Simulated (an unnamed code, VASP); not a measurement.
One calculation of Fe, two programs

```
Fe
1.0
     2.39594    0.00000    0.00000
    -1.19797    2.07495    0.00000
     0.00000    0.00000    3.87866
Fe
2
Cartesian
  1.1980 0.6916 2.9090
  0.0000 1.3833 0.9697
```

Alike in both runs: task relaxation of cell and atoms; functional PBE; k mesh 12 × 12 × 6; occupations gaussian, width 0.1 eV; no spin polarisation.

|  | VASP | unnamed code |
| --- | --- | --- |
| version | VASP 6.6.1 | unnamed code |
| potentials or method | VASP PAW PBE potentials, release 64 (Fe) | scalar-relativistic, plane waves, PAW |
| plane-wave cutoff (eV) | 600 | 420 |
| valence electrons in the cell | 16 | 32 |

|  | VASP | unnamed code | unnamed code less VASP |
| --- | --- | --- | --- |
| gap on the k mesh at the Fermi level, each at its own relaxed structure (eV) | none | none | - |
| relaxed volume (Å³/atom) | 10.17 | 10.19 | +0.020 |
| relaxed cell length with the largest relative difference (Å) | 3.891 | 3.895 | +0.0044 |
| energy change over the relaxation (meV/atom) | -32 | -35 | -2.9 |

A gap of «none» marks a metal or a gap that the smearing closes. The two sets of potentials don't hold the same shells in valence.

Caveats: the run has no spin polarisation. Spin polarisation is off, so any magnetic state and its effect on volume and gap are missing.

Run times:

|  | VASP | unnamed code |
| --- | --- | --- |
| wall time | not given | 9.1 s |
| run on | 1 core | 1 thread |
| processor | Intel Xeon Platinum 8559C (Emerald Rapids) | Arm Neoverse V2 |
| launch command | `mpirun -np 1 vasp_std > vasp.out` | `dft run input.yaml --threads 1 --pin off --max-ram 2560MiB --backend cpu --events-out ev --progress --plain --runs-dir out` |

Each time is that of a single run on a host shared with other jobs, which can slow it. The unnamed code's time covers its whole relaxation, of 5 steps. The unnamed code was a development build. These times show the scale of the cost.
